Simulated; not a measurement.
# VPbO3: one candidate structure

Where does VPbO3 go from the start given, structure listed in a database for this formula (P4mm, No. 99)?

Program: an electronic-structure code. Level of theory: DFT PBE, scalar-relativistic, plane waves, PAW. These are calculated values, not measurements.

## (1) The structure to begin with

It takes space group P4mm (No. 99, tetragonal). The conventional cell has a = 3.832 Å, b = 3.832 Å, c = 4.958 Å, α = 90.00°, β = 90.00°, γ = 90.00°. V (site symmetry 4mm) has 5 O at 1.69 to 2.01 Å in its first shell of neighbours. Pb (site symmetry 4mm) has 4 O at 2.42 Å in its first shell of neighbours. O (site symmetry 4mm) has 1 V at 1.69 Å in its first shell of neighbours. Around O (site symmetry 2mm) lie 2 V at 2.01 Å and 2 Pb at 2.42 Å.

As a file:

```cif
data_structure
_symmetry_space_group_name_H-M 'P 1'
_symmetry_Int_Tables_number 1
_cell_length_a 6.2665
_cell_length_b 6.2665
_cell_length_c 6.2665
_cell_angle_alpha 128.759
_cell_angle_beta 128.759
_cell_angle_gamma 75.399
_cell_volume 145.62
loop_
_atom_site_label
_atom_site_type_symbol
_atom_site_fract_x
_atom_site_fract_y
_atom_site_fract_z
_atom_site_occupancy
V1 V 0.71619 0.71619 0.00000 1
V2 V 0.21619 0.21619 0.00000 1
Pb1 Pb 0.50419 0.00419 0.50000 1
Pb2 Pb 0.00419 0.50419 0.50000 1
O1 O 0.88655 0.88655 0.00000 1
O2 O 0.38655 0.38655 0.00000 1
O3 O 0.90362 0.90362 0.49997 1
O4 O 0.40365 0.40365 0.50003 1
O5 O 0.40365 0.90362 0.00000 1
O6 O 0.90362 0.40365 0.00000 1
```

## (2) A first look at the start

input.yaml reads:

```yaml
crystal:
  lattice:
    - [-2.7096883422, 2.7096883422, 4.9582270077]
    - [2.7096883422, -2.7096883422, 4.9582270077]
    - [2.7096883422, 2.7096883422, -4.9582270077]
  atoms:
    - { symbol: V, position: [0.716191, 0.716191, 0.0], spin: 2.0 }
    - { symbol: V, position: [0.216191, 0.216191, 0.0], spin: 2.0 }
    - { symbol: Pb, position: [0.5041885, 0.0041885, 0.5] }
    - { symbol: Pb, position: [0.0041885, 0.5041885, 0.5] }
    - { symbol: O, position: [0.8865545, 0.8865545, 0.0] }
    - { symbol: O, position: [0.386554, 0.386554, 0.0] }
    - { symbol: O, position: [0.9036235, 0.9036235, 0.499972] }
    - { symbol: O, position: [0.4036515, 0.4036515, 0.500028] }
    - { symbol: O, position: [0.4036515, 0.9036235, 0.0] }
    - { symbol: O, position: [0.9036235, 0.4036515, 0.0] }
basis:
  ecutwfc: 420
kpoints:
  mp_grid: { grid: [6, 6, 6] }
hamiltonian:
  xc: pbe
scf:
  occupations: { method: gaussian, width: 0.1 }
  lower_state_search: "off"
output:
  forces: true
  stress: true
  eigenvalues: true
  populations: true
magnetization:
  spin_polarized: true
```

Started as:

```sh
dft run input.yaml --threads 1 --pin off --max-ram 2560MiB --backend cpu --events-out ev --progress --plain --runs-dir out
```

Log, shortened:

```text
[...]
SCF converged after 18 iterations
Magnetization: 2.0000 μB (46.0000 up, 44.0000 down)
Absolute magnetization: 2.4570 μB (∫|ρ↑−ρ↓|, with the PAW one-centre terms)
Spin contamination: 0.0218 ħ² per cell (⟨S²⟩ above its minimum at these occupations)
[...]
Free energy (F): -33046.156037 eV
[...]
E sigma→0 (E₀):  -33046.154392 eV
Entropy (-TS):   -0.003290 eV (-0.329 meV/atom)
Fermi energy:    9.942582 eV
[...]
--- Forces (eV/Å), atoms counted from 1 ---
  atom   1  V     -0.00000000    -0.00000000     0.98530541
  atom   2  V     -0.00000000    -0.00000000     0.98464660
  atom   3  Pb     0.00000000     0.00000000     0.03102332
  atom   4  Pb     0.00000000     0.00000000     0.03102332
  atom   5  O      0.00000000     0.00000000    -1.23099008
  atom   6  O      0.00000000     0.00000000    -1.23238285
  atom   7  O      0.00136978     0.00136978     0.10789227
  atom   8  O     -0.00136978    -0.00136978     0.10789227
[...]
--- Stress (GPa, compression-positive) ---
       -2.562938       0.000000       0.000000
        0.000000      -2.562938      -0.000000
        0.000000       0.000000      -4.916534
  P = ⅓ Tr σ = -3.3475 GPa (-33.475 kbar)
--- Band table (eV; the first three rows and the last of 60) ---
[...]
--- Löwdin populations: 10 sites ---
  site symbol       q [e]    m [muB]
     0      V     11.6605     1.0374
     1      V     11.6606     1.0377
     2     Pb     13.0837     0.0404
     3     Pb     13.0837     0.0404
     4      O      6.5696    -0.0931
     5      O      6.5696    -0.0931
     6      O      6.7618     0.0046
     7      O      6.7618     0.0046
     8      O      6.7618     0.0046
     9      O      6.7618     0.0046
  spilling = 0.003610 (of n_electrons = 90.000000)
```

It took 1.8 min on 1 thread of Arm Neoverse V1, shared host; peak memory 0.63 GiB.

Per atom:

```csv
atom,moment in the atom's sphere (μB),Löwdin electrons
V1,0.71,11.66
V2,0.71,11.66
Pb3,0.01,13.08
Pb4,0.01,13.08
O5,-0.07,6.57
O6,-0.07,6.57
O7,0.00,6.76
O8,0.00,6.76
O9,0.00,6.76
O10,0.00,6.76
```

The Löwdin counts miss 0.33 of the 90 electrons, which the atomic orbitals do not span, so they are no charges.

The probe gives pressure -3.3 GPa, largest force 1.23 eV/Å, gap on this mesh none (metal). Stress or forces are large, so a loose relaxation on a coarse mesh comes first.

## (3) A loose first relaxation

input.yaml, as its differences from that of step 2:

```diff
@@ -6,4 +6,4 @@
   atoms:
-    - { symbol: V, position: [0.716191, 0.716191, 0.0], spin: 2.0 }
-    - { symbol: V, position: [0.216191, 0.216191, 0.0], spin: 2.0 }
+    - { symbol: V, position: [0.716191, 0.716191, 0.0], spin: 0.78 }
+    - { symbol: V, position: [0.216191, 0.216191, 0.0], spin: 0.78 }
     - { symbol: Pb, position: [0.5041885, 0.0041885, 0.5] }
@@ -19,3 +19,3 @@
 kpoints:
-  mp_grid: { grid: [6, 6, 6] }
+  mp_grid: { grid: [4, 4, 4] }
 hamiltonian:
@@ -32 +32,6 @@
   spin_polarized: true
+relax:
+  adjacent_minimum: "off"
+  f_tol: 0.04
+  max_steps: 70
+  cell: { stress_tol: 0.4 }
```

Started as:

```sh
dft run input.yaml --threads 1 --pin off --max-ram 2560MiB --backend cpu --events-out ev --progress --plain --runs-dir out
```

Log:

```text
Warning: RAYON_NUM_THREADS=1 ignored (pool sized by the plan → 1); use --threads N
Engine: dft, aarch64-unknown-linux-gnu
Pseudopotentials: kind: paw
Pseudopotential: V, paw, valence charge 13, recommended cutoff 420 eV (normal), V.paw
Pseudopotential: Pb, paw, valence charge 14, recommended cutoff 420 eV (normal), Pb.paw
Pseudopotential: O, paw, valence charge 6, recommended cutoff 420 eV (normal), O.paw
Functional definition: PBE
  parameter kappa = 0.804
  parameter beta = 0.06672455060314922
  exchange = pbe_x(kappa = kappa, mu = beta*pi^2/3)
  correlation = pbe_c(beta = beta)
Crystal: 10 atoms, lattice volume = 145.621 Å³
Basis set: ecut = 420 eV, 2873 PW (Γ), exchange–correlation on 90×90×90 points (8 copies of the dense FFT grid, shifted against one another)
Bands: 56, of which v1, the nominal top of the filled ones, is band 45 counted from 1 (44 counted from 0)
Symmetry: 8 space group operations
Space group: I4mm (ITA 107), of the structure as read, at distance tolerance 5.3e-5 Å
Magnetic group: BNS 107.227 (UNI 887), of the structure as read, at distance tolerance 5.3e-5 Å
k-points: 13 of 64 (time reversal used)
Non-local potential: V, projectors of the file, l = 0: 3, l = 1: 2, l = 2: 3, l = 3: 1
Non-local potential: Pb, projectors of the file, l = 0: 2, l = 1: 2, l = 2: 2, l = 3: 2
Non-local potential: O, projectors of the file, l = 0: 2, l = 1: 2, l = 2: 1
PAW form: soft (Blöchl's): semilocal exchange-correlation on the pseudo side does not see the compensation charge
PAW one-centre angular grid: V, 590 points (default); XC on 64 Gauss nodes
PAW one-centre angular grid: Pb, 590 points (default); XC on 64 Gauss nodes
PAW one-centre angular grid: O, 110 points (default); XC on 64 Gauss nodes
Initial density: superposition of atomic densities (chi_scale 0.1, normalization cell, long waves kept (reshape's long-wave potential 0.01 eV rms))
Starting moments: Σ|m| = 1.56 μB on 2 of 10 sites
Initial wavefunctions: pseudopotential atomic-orbital guess
Functional: x = pbe(κ = 0.804, μ = 0.2195149727645171), c = pbe(β = 0.06672455060314922)
SCF iter   1: F=—  HF=-33049.780804 eV  |F-HF|=—  |Δ(HF+E_count)|=         —  Δρ=6.08e-2 (↑6.08e-2 ↓6.03e-2)  dr2=3.35e1  dr2_m=1.24e-1  M=1.131 μB ∫|m|=1.722 μB  β_m=0.30  ethr=3.10e-3  ⟨swp⟩=6.0  Hψ=5312  notcnv=0
preconditioner: auto → Kerker (q_TF=auto, 2.518 Å⁻¹)  [metal: Δε(μ)=0.018 eV  Ē_g=11.055 eV  σ=0.100 eV  W_gap=0.10  n_scr=34 (ndim 8)  ℏωp=26.5 eV  f_vac=0.000  D(μ)=4.13/eV (n_scr^D=30)]
spin=Collinear: Kerker preconditioning applied to the charge; magnetization (m = ρ↑ − ρ↓) channel mixes plain (no charge-response kernel on spin).
SCF iter   2: F=—  HF=-33047.167764 eV  |F-HF|=—  |Δ(HF+E_count)|=    2.61e0  Δρ=3.31e-2 (↑3.31e-2 ↓2.92e-2)  dr2=5.75e0  dr2_m=1.19e-1  M=1.544 μB ∫|m|=1.800 μB  β_m=1.00  ethr=3.10e-3  ⟨swp⟩=3.0  Hψ=3511  notcnv=0  defer=63
SCF iter   3: F=—  HF=-33046.572144 eV  |F-HF|=—  |Δ(HF+E_count)|=   5.96e-1  Δρ=2.09e-2 (↑2.09e-2 ↓1.60e-2)  dr2=2.78e0  dr2_m=9.04e-2  M=1.905 μB ∫|m|=2.249 μB  β_m=1.00  ethr=3.10e-3  ⟨swp⟩=2.1  Hψ=2220  notcnv=0  defer=63
SCF iter   4: F=—  HF=-33046.097785 eV  |F-HF|=—  |Δ(HF+E_count)|=   4.74e-1  Δρ=1.25e-2 (↑1.25e-2 ↓1.03e-2)  dr2=8.11e-1  dr2_m=9.96e-3  M=2.000 μB ∫|m|=2.400 μB  β_m=1.00  ethr=3.09e-3  ⟨swp⟩=2.6  Hψ=2516  notcnv=0  defer=79
SCF iter   5: F=—  HF=-33046.119059 eV  |F-HF|=—  |Δ(HF+E_count)|=   2.13e-2  Δρ=9.26e-3 (↑9.26e-3 ↓8.23e-3)  dr2=4.55e-1  dr2_m=1.39e-3  M=2.000 μB ∫|m|=2.374 μB  β_m=0.30  ethr=9.01e-4  ⟨swp⟩=2.6  Hψ=2191  notcnv=0  defer=88
Mixer restart at iter 5: flushing history
spin-set hold released at iteration 5 (site moments contracting): the magnetisation degrees of freedom join the quasi-Newton model from the next iteration; the mixer history was flushed
SCF iter   6: F=—  HF=-33046.104490 eV  |F-HF|=—  |Δ(HF+E_count)|=   1.46e-2  Δρ=2.99e-3 (↑2.87e-3 ↓2.99e-3)  dr2=4.35e-2  dr2_m=8.02e-4  M=2.000 μB ∫|m|=2.414 μB  β_m=0.35  ethr=5.06e-4  ⟨swp⟩=2.1  Hψ=1965  notcnv=0  defer=90
SCF iter   7: F=—  HF=-33046.129430 eV  |F-HF|=—  |Δ(HF+E_count)|=   2.49e-2  Δρ=2.10e-3 (↑1.94e-3 ↓2.10e-3)  dr2=2.46e-2  dr2_m=7.48e-4  M=2.000 μB ∫|m|=2.425 μB  β_m=0.67  ethr=4.83e-5  ⟨swp⟩=1.4  Hψ=1534  notcnv=0  defer=88
SCF iter   8: F=—  HF=-33046.154606 eV  |F-HF|=—  |Δ(HF+E_count)|=   2.52e-2  Δρ=9.70e-4 (↑9.70e-4 ↓6.30e-4)  dr2=8.09e-3  dr2_m=1.08e-4  M=2.000 μB ∫|m|=2.452 μB  β_m=0.76  ethr=2.73e-5  ⟨swp⟩=2.0  Hψ=2363  notcnv=0  defer=88
SCF iter   9: F=—  HF=-33046.155172 eV  |F-HF|=—  |Δ(HF+E_count)|=   5.65e-4  Δρ=5.24e-4 (↑5.24e-4 ↓4.99e-4)  dr2=1.93e-3  dr2_m=3.86e-6  M=2.000 μB ∫|m|=2.452 μB  β_m=0.76  ethr=8.99e-6  ⟨swp⟩=2.0  Hψ=1715  notcnv=0  defer=88
SCF iter  10: F=—  HF=-33046.155231 eV  |F-HF|=—  |Δ(HF+E_count)|=   5.98e-5  Δρ=2.67e-4 (↑2.67e-4 ↓2.41e-4)  dr2=6.54e-4  dr2_m=3.32e-6  M=2.000 μB ∫|m|=2.452 μB  β_m=0.74  ethr=2.15e-6  ⟨swp⟩=2.0  Hψ=2027  notcnv=0  defer=88
SCF iter  11: F=—  HF=-33046.155224 eV  |F-HF|=—  |Δ(HF+E_count)|=   7.55e-6  Δρ=2.24e-4 (↑2.24e-4 ↓1.41e-4)  dr2=2.21e-4  dr2_m=5.66e-6  M=2.000 μB ∫|m|=2.452 μB  β_m=0.65  ethr=7.26e-7  ⟨swp⟩=2.0  Hψ=1888  notcnv=0  defer=88
SCF iter  12: F=—  HF=-33046.155197 eV  |F-HF|=—  |Δ(HF+E_count)|=   2.69e-5  Δρ=9.70e-5 (↑9.70e-5 ↓5.79e-5)  dr2=3.36e-5  dr2_m=2.19e-6  M=2.000 μB ∫|m|=2.452 μB  β_m=0.65  ethr=2.45e-7  ⟨swp⟩=2.0  Hψ=1713  notcnv=0  defer=88
SCF iter  13: F=—  HF=-33046.155668 eV  |F-HF|=—  |Δ(HF+E_count)|=   4.71e-4  Δρ=2.06e-5 (↑2.06e-5 ↓2.06e-5)  dr2=3.31e-6  dr2_m=1.51e-7  M=2.000 μB ∫|m|=2.451 μB  β_m=0.83  ethr=3.74e-8  ⟨swp⟩=1.8  Hψ=1751  notcnv=0  defer=94
SCF iter  14: F=—  HF=-33046.155670 eV  |F-HF|=—  |Δ(HF+E_count)|=   1.91e-6  Δρ=1.17e-5 (↑1.17e-5 ↓8.58e-6)  dr2=8.89e-7  dr2_m=1.24e-8  M=2.000 μB ∫|m|=2.451 μB  β_m=0.84  ethr=3.68e-9  ⟨swp⟩=2.0  Hψ=1887  notcnv=0  defer=94
SCF iter  15: F=—  HF=-33046.155670 eV  |F-HF|=—  |Δ(HF+E_count)|=   5.60e-7  Δρ=1.16e-5 (↑1.16e-5 ↓8.32e-6)  dr2=7.01e-7  dr2_m=5.29e-9  M=2.000 μB ∫|m|=2.451 μB  β_m=0.74  ethr=9.88e-10  ⟨swp⟩=2.0  Hψ=2469  notcnv=0  defer=94
SCF iter  16: F=-33046.155670 eV  HF=-33046.155670 eV  |F-HF|=1.13e-9  |Δ(HF+E_count)|=  4.58e-10  Δρ=2.38e-6 (↑2.13e-6 ↓2.38e-6)  dr2=3.35e-8  dr2_m=5.91e-10  M=2.000 μB ∫|m|=2.451 μB  ethr=1.11e-10  ⟨swp⟩=10.3  Hψ=5810  notcnv=0
SCF 1 converged in 16 iterations: F = -33046.155670 eV  dr2 = 3.35e-8
relax step   1: F+E_penalty+E_count = -33046.15567007 eV  Δ(F+E_penalty+E_count) = +0.000e0 eV  max|allowed force component| = 1.232e0 eV/Å  Δτ_max = 0.0000 Å  P = -3.345 GPa  Ω = 145.621 Å³  (16 SCF iters, dr2 threshold 1.00e-7 eV, accepted)
[... 21 lines left out ...]
relax step   2: F+E_penalty+E_count = -33046.21649153 eV  Δ(F+E_penalty+E_count) = -6.082e-2 eV  max|allowed force component| = 5.779e-1 eV/Å  Δτ_max = 0.0193 Å  P = -0.930 GPa  Ω = 143.917 Å³  energy of the carried Pulay correction = +5.485e-3 eV  (10 SCF iters, dr2 threshold 1.00e-6 eV, accepted)
[... 14 lines left out ...]
relax step   3: F+E_penalty+E_count = -33046.22370261 eV  Δ(F+E_penalty+E_count) = -7.211e-3 eV  max|allowed force component| = 1.409e-1 eV/Å  Δτ_max = 0.0389 Å  P = +0.087 GPa  Ω = 145.050 Å³  energy of the carried Pulay correction = +1.833e-3 eV  (8 SCF iters, dr2 threshold 1.00e-6 eV, accepted)
[... 12 lines left out ...]
relax step   4: F+E_penalty+E_count = -33046.22764194 eV  Δ(F+E_penalty+E_count) = -3.939e-3 eV  max|allowed force component| = 1.864e-2 eV/Å  Δτ_max = 0.0122 Å  P = +0.194 GPa  Ω = 144.422 Å³  energy of the carried Pulay correction = +3.852e-3 eV  (6 SCF iters, dr2 threshold 1.00e-6 eV, accepted)
[... 13 lines left out ...]
relax step   5: F+E_penalty+E_count = -33046.22383372 eV  Δ(F+E_penalty+E_count) = +3.808e-3 eV  max|allowed force component| = 1.862e-2 eV/Å  Δτ_max = 0.0000 Å  P = +0.154 GPa  Ω = 144.422 Å³  stress off target by 1.96e-1 GPa  SCF on the basis re-selected at this cell (its energy is not comparable with the rows above)  (8 SCF iters)
basis re-selected at this cell: Δ(F+E_penalty+E_count) = +3.808e-3 eV, ΔP = -0.039 GPa vs the last step (what re-selecting the basis moved, of the pressure what is left beyond the Pulay correction that the steps carried, after the strain that the cell walked since its last selection, with what the two solves' SCF thresholds leave and, on support functions, any second-order correction that the steps lacked; it is no measure of the basis error at this ecutwfc). This SCF's stress stands 1.96e-1 GPa from its target on what of the cell is left free (relax.cell.stress_tol is 4.00e-1 GPa) and its largest allowed force component is 1.86e-2 eV/Å (relax.f_tol is 4.00e-2 eV/Å): within both
SCF converged after 8 iterations
Magnetization: 2.0000 μB (46.0000 up, 44.0000 down)
Absolute magnetization: 2.4173 μB (∫|ρ↑−ρ↓|, with the PAW one-centre terms)
Spin contamination: 0.0179 ħ² per cell (⟨S²⟩ above its minimum at these occupations)
Per-site moments (μB) at R_I (Å): [(0.6769043436572407, 0.680843477491724), (0.6769068201148654, 0.6808454113860067), (0.006710816721483548, 0.9943695830531785), (0.006710816721483522, 0.9943695830531785), (-0.06280045618078844, 0.680843477491724), (-0.06279880335150147, 0.6808454113860067), (0.006426754778930918, 0.824820749231593), (0.006426754778930805, 0.8248207492315927), (0.006426754778930974, 0.8248207492315929), (0.006426754778931023, 0.8248207492315929)]
Free energy (F): -33046.223834 eV
Harris-Foulkes:  -33046.223834 eV  (|F-HF|=1.82e-10)
Internal energy: -33046.221369 eV  (E = F + TS)
E sigma→0 (E₀):  -33046.222602 eV
Entropy (-TS):   -0.002464 eV (-0.246 meV/atom)
Fermi energy:    10.226688 eV
--- Per-component energies (eV) ---
  E_band       = -604.259711
  E_kinetic    = 2291.320846
  E_local      = -7112.478981  (includes V_loc(G=0)·N_el)
  E_nonlocal   = 893.759055
  E_hartree    = 2873.622365
  E_xc         = -1144.293041
  E_vxc        = -1158.662799  (∫ρ·V_xc dr)
  E_paw        = -23977.196563  (= ΣΔE_a)
  E_vpaw       = -1265.459412  (= ΣTr[D̂ρ^β])
  E_aug_tail   = 0.015325  (compensation charges beyond the density's cutoff)
  E_ewald      = -6870.970376
  E_smearing   = -0.002464  (= −TS)
  E_closure    = -0.000000  (closes the sum)
  Σ components = -33046.223834   (vs F -33046.223834, Δ=0.00e0)
--- Forces (eV/Å), atoms counted from 1 ---
  atom   1  V     -0.00000000    -0.00000000    -0.00758612
  atom   2  V     -0.00000000     0.00000000    -0.00821917
  atom   3  Pb     0.00000000     0.00000000     0.01502117
  atom   4  Pb     0.00000000    -0.00000000     0.01502117
  atom   5  O      0.00000000    -0.00000000     0.01862488
  atom   6  O      0.00000000     0.00000000     0.01861165
  atom   7  O     -0.00002379    -0.00002379    -0.01285503
  atom   8  O      0.00002379     0.00002379    -0.01285503
  atom   9  O     -0.00002379     0.00002379    -0.01285503
  atom  10  O      0.00002379    -0.00002379    -0.01285503
  max |Σ_I F_I| component: 5.34e-5 eV/Å
--- Stress (GPa, compression-positive) ---
        0.133726       0.000000       0.000000
        0.000000       0.133726      -0.000000
        0.000000       0.000000       0.195869
  P = ⅓ Tr σ = 0.1544 GPa (1.544 kbar)
--- Band table (eV; the first three rows and the last of 26) ---
  k-point 0 ↑: bands = ["-56.0862", "-56.0848", "-30.3401", "-30.3370", "-29.7976", "-29.7976", "-29.7710", "-29.7710", "-9.7842", "-8.9515", "-8.9515", "-8.8180", "-8.7722", "-8.6838", "-7.0959", "-7.0763", "-7.0763", "-7.0692", "-7.0631", "-7.0303", "-6.9982", "-6.7759", "-6.6371", "-6.6371", "0.9604", "1.4465", "3.3717", "3.8693", "3.8693", "4.1050", "4.1050", "4.4915", "4.5928", "4.8832", "5.2270", "5.2270", "5.2572", "6.0321", "6.0401", "6.5842", "6.5842", "7.1633", "7.1633", "8.0040", "8.8598", "10.2380", "10.2380", "10.3483", "11.5082", "11.5082", "11.8631", "12.0086", "12.4146", "13.4228", "13.4935", "13.6162"]
[... 3 lines left out ...]
--- Relaxed structure (4 steps of the walk, 4 accepted, 1 SCFs on fresh bases) ---
  F+E_penalty+E_count = -33046.22383372 eV   max|allowed force component| = 1.862e-2 eV/Å   (the final SCF, on the basis selected at the relaxed cell)
  cell:  # Å, volume = 144.4224 Å³
    - [-2.685154673207345, 2.685154673207345, 5.007673764786928]
    - [2.685154673207345, -2.685154673207345, 5.007673764786928]
    - [2.685154673207345, 2.685154673207345, -5.007673764786928]
  atoms:
    - { symbol: V, position: [0.7171055051797156, 0.7171055051797156, -9.377826970747836e-23] }
    - { symbol: V, position: [0.21711116563422667, 0.21711116563422667, -9.3778269706899e-23] }
    - { symbol: Pb, position: [0.5061998341246269, 0.006199834124626759, 0.5000000000000001] }
    - { symbol: Pb, position: [0.006199834124626759, 0.5061998341246269, 0.5000000000000001] }
    - { symbol: O, position: [0.8819055420761296, 0.8819055420761296, -9.377826970833008e-23] }
    - { symbol: O, position: [0.3819116706350723, 0.3819116706350723, -9.377826970765302e-23] }
    - { symbol: O, position: [0.9044971957553971, 0.9044971957553971, 0.500002417397993] }
    - { symbol: O, position: [0.4044947783574042, 0.4044947783574042, 0.4999975826020071] }
    - { symbol: O, position: [0.4044947783574041, 0.9044971957553972, 0.0] }
    - { symbol: O, position: [0.9044971957553972, 0.4044947783574041, 0.0] }
--- Löwdin populations: 10 sites ---
  site symbol       q [e]    m [muB]
     0      V     11.6747     1.0220
     1      V     11.6747     1.0220
     2     Pb     13.0883     0.0447
     3     Pb     13.0883     0.0447
     4      O      6.5508    -0.0859
     5      O      6.5508    -0.0859
     6      O      6.7622     0.0067
     7      O      6.7622     0.0067
     8      O      6.7622     0.0067
     9      O      6.7622     0.0067
  spilling = 0.003598 (of n_electrons = 90.000000)
```

Run time: 2.4 min. Hardware: 1 thread of Arm Neoverse V1, shared host; peak memory 0.52 GiB.

Step by step:

```csv
step,E - E(step 1) (eV/cell),largest force component (eV/Å),pressure (GPa),volume (Å³)
1,0.0000,1.2323,-3.34,145.62
2,-0.0608,0.5779,-0.93,143.92
3,-0.0680,0.1409,0.09,145.05
4,-0.0720,0.0186,0.19,144.42
5,-0.0682,0.0186,0.15,144.42
```

Step 1 is the start. Step 5 repeats the geometry before it on a plane-wave basis chosen anew for that cell, so its energy need not be comparable with the rows above.

|  | before | after | change |
| --- | --- | --- | --- |
| a (Å) | 6.266 | 6.285 | +0.3 % |
| b (Å) | 6.266 | 6.285 | +0.3 % |
| c (Å) | 6.266 | 6.285 | +0.3 % |
| α (°) | 128.76 | 129.41 | +0.5 % |
| β (°) | 128.76 | 129.41 | +0.5 % |
| γ (°) | 75.40 | 74.35 | -1.4 % |
| volume (Å³/atom) | 14.56 | 14.44 | -0.8 % |
| shortest distance (Å) | 1.689 | 1.651 | -2.3 % |
| space group (0.01 Å) | P4mm | P4mm | same |

Forces and stress were held to the start's 8 operations: a distortion of lower symmetry was not tested.

Site by site:

```csv
atom,moment in the atom's sphere (μB),Löwdin electrons
V1,0.68,11.67
V2,0.68,11.67
Pb3,0.01,13.09
Pb4,0.01,13.09
O5,-0.06,6.55
O6,-0.06,6.55
O7,0.01,6.76
O8,0.01,6.76
O9,0.01,6.76
O10,0.01,6.76
```

The Löwdin counts miss 0.32 of the 90 electrons, which the atomic orbitals do not span, so they are no charges.

(Part 1 of 2 ends here.)
